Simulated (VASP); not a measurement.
AlIr: single point with PBE

AlIr:

```xyz
2
Lattice="2.9553 0.0000 0.0000 0.0000 2.9553 0.0000 0.0000 0.0000 3.0518" Properties=species:S:1:pos:R:3 pbc="T T T"
Al    0.0000    0.0000    0.0000
Ir    1.4777    1.4777    1.5259
```

The cell comes from a database or a generator and needn't be the stable form of this composition.

The cell isn't the ideal one: biaxial strain in the a-b plane, c and atoms relaxed: -2.0 %.

* Program: VASP 6.6.1
* Task: single point
* Functional: PBE
* Potentials or basis: VASP PAW PBE potentials, release 64 (Al, Ir)
* Cutoff: 520 eV
* k mesh: 14 × 14 × 14
* Occupations: gaussian, width 0.1 eV
* Spin: no spin polarisation

```yaml
Pressure: 7.4 GPa
Band_gap_on_the_k_mesh: none (metal or under the smearing width)
```

Stress tensor (GPa, compression positive):
```
8.24 0.00 0.00
0.00 8.24 0.00
0.00 0.00 5.62
```

Levels at points of the mesh, in eV from the Fermi level:
```
           k point  band 2  band 3  band 4  band 5  band 6  band 7  band 8  band 9  band 10  band 11
(0.00, 0.00, 0.00)   -5.82   -5.80   -1.79   -1.79   -1.57    3.71    4.71    4.71     9.88    10.00
(0.50, 0.00, 0.00)   -7.15   -4.96   -3.95   -3.55   -1.48    0.57    5.99    8.69     9.58    11.53
(0.50, 0.50, 0.00)   -5.55   -3.43   -3.43   -3.08   -3.08    0.01    2.72    5.39     8.72    12.52
(0.00, 0.00, 0.50)   -7.49   -5.12   -3.52   -3.52   -1.33   -0.06    6.04    9.54     9.54    11.61
(0.50, 0.00, 0.50)   -5.76   -3.35   -3.17   -3.16   -3.05   -0.26    2.23    5.18     9.46    13.02
(0.50, 0.50, 0.50)   -6.72   -6.72   -0.18    0.09    1.16    2.01    2.15    2.15     6.74     7.58
```

Wall time 52 s on 1 thread of AMD EPYC 9R45 96-Core Processor (Zen 5), with other jobs on the host, peak memory 0.2 GiB.

The run has no spin-orbit coupling, so splittings on Ir are missing.
